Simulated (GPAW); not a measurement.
Runs of GPAW 26.7.0 on TiAu. Symmetry: P4/nmm, No. 129, tetragonal system. Conventional cell: a = 3.322 Å, b = 3.322 Å, c = 6.103 Å, α = 90.00°, β = 90.00°, γ = 90.00°. Around Au (site symmetry 4mm) lie 6 Ti at 2.72 to 3.08 Å and 4 Au at 2.90 Å. Ti (site symmetry 4mm) has 6 Au at 2.72 to 3.08 Å and 4 Ti at 2.87 Å as nearest neighbours. Measurements of this composition are mostly on another form, of space group No. 51.

```csv
task,level,potentials or basis,cell,k mesh,optimizer,fmax,max steps,convergence,band path,gap on the mesh (eV),pressure (GPa),V0 of scaled cells (Å³/atom),relaxed volume (Å³/atom),B0 (GPa),largest force (eV/Å)
relaxation of cell and atoms,PBEsol+D3,"PAW data sets generated in the run's folder for this functional, pw",relaxed,6 × 6 × 3,BFGS,0.02 eV/Å,60,density=1e-05 forces=0.0001,-,none,0.0,-,16.00,-,-
band structure,PBEsol,"PAW data sets generated in the run's folder for this functional, pw",as given,7 × 7 × 4,-,-,-,-,"GXMGZRAZ,XR,MA",-,-3.0,-,-,-,0.03
relaxation of cell and atoms,PBEsol+D3(BJ)+ATM,"PAW data sets generated in the run's folder for this functional, pw",relaxed,6 × 6 × 3,BFGS,0.02 eV/Å,60,density=1e-05 forces=0.0001,-,none,-0.1,-,16.07,-,-
band structure,LDA,"the program's PAW data sets (release 1.2.1) made for this functional, pw",as given,7 × 7 × 4,-,-,-,-,"GXMGZRAZ,XR,MA",-,(b),-,-,-,0.12
relaxation of cell and atoms,PBEsol+D4,"PAW data sets generated in the run's folder for this functional, pw",relaxed,6 × 6 × 3,BFGS,0.02 eV/Å,60,density=1e-05 forces=0.0001,-,none,0.0,-,16.29,-,0.01
equation of state,LDA,"the program's PAW data sets (release 1.2.1) made for this functional, pw",as given,7 × 7 × 4,-,-,-,-,-,-,-,16.14,-,178,-
relaxation of cell and atoms,PBEsol,"PAW data sets generated in the run's folder for this functional, pw",relaxed,6 × 6 × 3,BFGS,0.02 eV/Å,60,density=1e-05 forces=0.0001,-,none,0.0,-,16.52,-,0.01
equation of state,PBEsol,"PAW data sets generated in the run's folder for this functional, pw",as given,8 × 8 × 5,-,-,-,-,-,-,-,16.58,-,164,-
relaxation of cell and atoms,PBEsol+D3(BJ),"PAW data sets generated in the run's folder for this functional, pw",relaxed,6 × 6 × 3,BFGS,0.02 eV/Å,60,density=1e-05 forces=0.0001,-,none,-0.1,-,15.91,-,-
single point,PBEsol,"PAW data sets generated in the run's folder for this functional, pw",as given,8 × 8 × 5,-,-,-,-,-,none,(a),-,-,-,0.02
```

Alike in all rows: no spin polarisation; cutoff (eV) 600; smearing fermi-dirac 0.05 eV.

Fill in the values left out.

(a) -2.9; (b) -7.3.

Caveats: with these Cu and Au data sets, volumes or pressures lay over 1.5 % or 2 GPa off other programs in two to four cells of ten; the real-space grid changes only in steps as the cell moves (some runs); pairwise dispersion overbinds metals, which lowers pressure and volume (some runs); the cell was scaled at fixed shape and fractional positions, which overstates the stiffness of a crystal with free parameters, most of all of layers and chains (some runs).

A k mesh can miss the band edges, and the runs leave out spin-orbit coupling on Au.

A gap of «none» marks a metal or a gap under the smearing width.

Not every run made on this cell is shown here.

Cost: 10 timed runs behind this (inputs of 4 atoms) needed 71 s to 7.9 min of wall time each (median 2.6 min), on one thread of Arm Neoverse V1 or Arm Neoverse V2. Among them: PBEsol single point, 71 s; PBEsol band structure, 1.9 min; PBEsol cell relaxation, 2.5 min; PBEsol+D3(BJ) cell relaxation, 2.7 min; PBEsol+D4 cell relaxation, 3 min; PBEsol equation of state, 7.9 min. The times give a sense of scale, and aren't a controlled comparison. The hosts were shared with other jobs.
